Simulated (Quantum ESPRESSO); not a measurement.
## TiRh under changes of volume

One of the cells (15.116 Å³/atom); the others are scaled copies at fixed shape and fractional positions:

```
Rh Ti
1.0
     3.11520    0.00000    0.00000
     0.00000    3.11520    0.00000
     0.00000    0.00000    3.11520
Rh Ti
1 1
Direct
  0.00000 0.00000 0.00000
  0.50000 0.50000 0.50000
```

The cell comes from a database or a generator and needn't be the stable form of this composition.

* Program: Quantum ESPRESSO 7.5
* Functional: r2SCAN
* Potentials or basis: SG15 PBE 1.2
* Cutoff: 952 eV
* Density cutoff: 3810 eV
* k mesh: 7 × 7 × 7
* Occupations: fermi-dirac, width 0.05 eV
* Spin: no spin polarisation

```csv
volume (Å³/atom),energy over the lowest point (meV/atom),pressure (GPa)
14.209,?,?
14.511,0.30,2.4
14.813,0.00,-1.8
15.116,7.19,-5.6
15.418,21.08,-9.0
15.720,40.98,-12.0
16.023,66.28,-14.8
```

**Question.** What does the run at 14.209 Å³/atom give?

**Answer.** Energy over the lowest point 8.93 meV/atom; pressure 7.0 GPa.

Worked out: A Birch-Murnaghan fit of order 3 (a polynomial in V^(-2/3)) to the other rows has its minimum at 14.67 Å³/atom with B0 = V·E''(V) = 203 GPa and B' = 4.5. It gives 9.00 meV/atom at 14.209 Å³/atom, against the run's 8.93, and -dE/dV = 7.0 GPa, against 7.0.

Energies are extrapolated to zero smearing.

Caveats: the potentials were made for another functional, which shifts forces and pressure.

Run times: 7 timed runs behind this (r2SCAN single point; inputs of 2 atoms) needed 2.3 to 3.5 min of wall time each (median 2.9 min), on 2 MPI ranks of Intel Xeon Platinum 8375C (Ice Lake). Launch command: `OMP_NUM_THREADS=1 mpirun -n 2 pw.x -nk 2 -in pw.in > pw.out`. The hosts were shared with other jobs.
